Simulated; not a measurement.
# Calculated gradients around a point defect for ZnSe with Al replacing Zn

Defect: Al replacing Zn, cell charge +1, 54 atoms; a supercell of ZnSe (zinc blende type, F-43m) built from a COD entry, with the ions relaxed around the defect (PBE).

Space group F-43m (No. 216); a = 17.0028 Å.

```csv
site,Wyckoff,site symmetry,x,y,z
Al,4a,-43m,0.0000,0.0000,0.0000
Zn2,48h,..m,0.1678,0.0020,0.1678
Zn5,16e,.3m,0.3337,0.8337,0.1663
Zn9,16e,.3m,0.6669,0.6669,0.3331
Zn15,24f,2.mm,0.5000,0.6659,0.5000
Se28,16e,.3m,0.0823,0.9177,0.0823
Se29,24g,2.mm,0.2500,0.9164,0.2500
Se33,48h,..m,0.5832,0.7495,0.4168
Se41,16e,.3m,0.4167,0.5833,0.4167
Se54,4c,-43m,0.7500,0.2500,0.7500
```

One atom of each set is listed; the run and its k-mesh use a cell of 54 atoms with edges of 12.02, 12.02, 12.02 Å.

Method: Kohn–Sham DFT, PBE, plane waves and PAW (field gradients read without the response of the frozen cores, which leaves them typically 4 to 6 % off), scalar-relativistic, 420 eV cutoff, Γ-centred 3×3×3 k-points, Fermi–Dirac smearing 0.01 eV, cell charge +1.

V_zz is the principal component of the electric field gradient with the largest magnitude, η = (V_xx − V_yy)/V_zz and C_Q = eQV_zz/h.

Moments used: Q(27Al) = 146.6 mb; Q(67Zn) = 122.0 mb. A dash for C_Q marks nuclei without such a moment.

(1) List the sites by distance from the defect with their parameters.

## Answers

(1) The run is not spin-polarised.

| site | atoms alike | distance (Å) | V_zz (10²¹ V/m²) | η | C_Q (MHz) |
| --- | --- | --- | --- | --- | --- |
| Al | 1 | 0.00 | 0.00 | – | 0 |
| Se28 | 4 | 2.42 | 6.75 | 0.00 | – |
| Zn2 | 12 | 4.04 | 1.90 | 0.37 | 5.62 |
| Se33 | 12 | 4.71 | 0.70 | 0.93 | – |
| Zn15 | 6 | 5.68 | -0.30 | 0.92 | -0.882 |
| Se29 | 6 | 6.18 | 1.41 | 0.69 | – |
| Zn5 | 4 | 6.94 | -0.33 | 0.00 | -0.962 |
| Se41 | 4 | 7.36 | 0.14 | 0.00 | – |

The nearest sites are listed, then the nearest (where missing) and the farthest of each element: 8 of 10 sites, with |V_zz| up to 0.26 on the others.

In the pure host every site is cubic and has no gradient, so all of these come from the defect and its images.

The impurity has 4 Se at 2.42 Å.

The defect repeats with the cell of 54 atoms, so it feels its images. Se29, Zn5 and Se41 lie about as near to a second image as to the first, so V_zz and η there (zeros too) aren't those beside a lone defect. The relaxation keeps the site symmetry -43m of the start, so the impurity can't leave its site; a start off the site could end lower. A uniform background compensates the cell's charge. Where η is near 1 the sign of V_zz means little.

Timing: the run behind this (54 atoms in its input) took 4.1 min of wall time on 4 threads of Intel Xeon Platinum 8259CL (Skylake/Cascade Lake), with a peak memory of 5.5 GiB. Command: `dft run input.yaml --threads 4 --pin off --max-ram 8192MiB --backend cpu --events-out ev --progress --plain --runs-dir out`. The machine was shared with other jobs. The program was a development build.
